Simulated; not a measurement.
CdAu, DFT, PBE, PAW with the program's default frozen-core files, scalar-relativistic, run on 1 thread of Intel(R) Xeon(R) Platinum 8488C (Sapphire Rapids) on a shared host.

Structure from Materials Project entry mp-2757 (possibly hypothetical), not relaxed further. The listed cell was then made from it by scaling, straining or moving an atom.

Command: `dft run input.yaml --threads 1 --pin off --max-ram 2048MiB --backend cpu --events-out ev --progress --plain --runs-dir out`

```yaml
crystal:
  lattice:
    - [3.2929307095, 0.0, 0.0]
    - [0.0, 3.2929307095, 0.0]
    - [0.0, 0.0, 3.2929307095]
  atoms:
    - { symbol: Cd, position: [0.0, 0.0, 0.0] }
    - { symbol: Au, position: [0.5, 0.5, 0.5] }
kpoints:
  mp_grid: { grid: [10, 10, 10] }
scf:
  occupations: { method: fermi_dirac, width: 0.03 }
hamiltonian:
  xc: pbe
  pseudopotentials: { kind: paw }
output:
  forces: true
  stress: true
  eigenvalues: true
  efg: { contact_densities: true }
```

Q: How large is the problem that the program sets up?

A: 56 irreducible k-points, 739 plane waves at Γ, 24 bands.

Q: Estimate the wall time.

A: 3.1 s of wall time for 6 SCF iterations. Times on shared machines scatter by tens of per cent.

Q: And the same cell and mesh by full-potential LAPW, asked for forces, stress, eigenvalues, on the same hardware?

A: 17 s.

Q: And the same cell and mesh by crystal-made all-electron datasets, asked for forces, stress, eigenvalues, efg, on the same hardware?

A: 9.5 s.
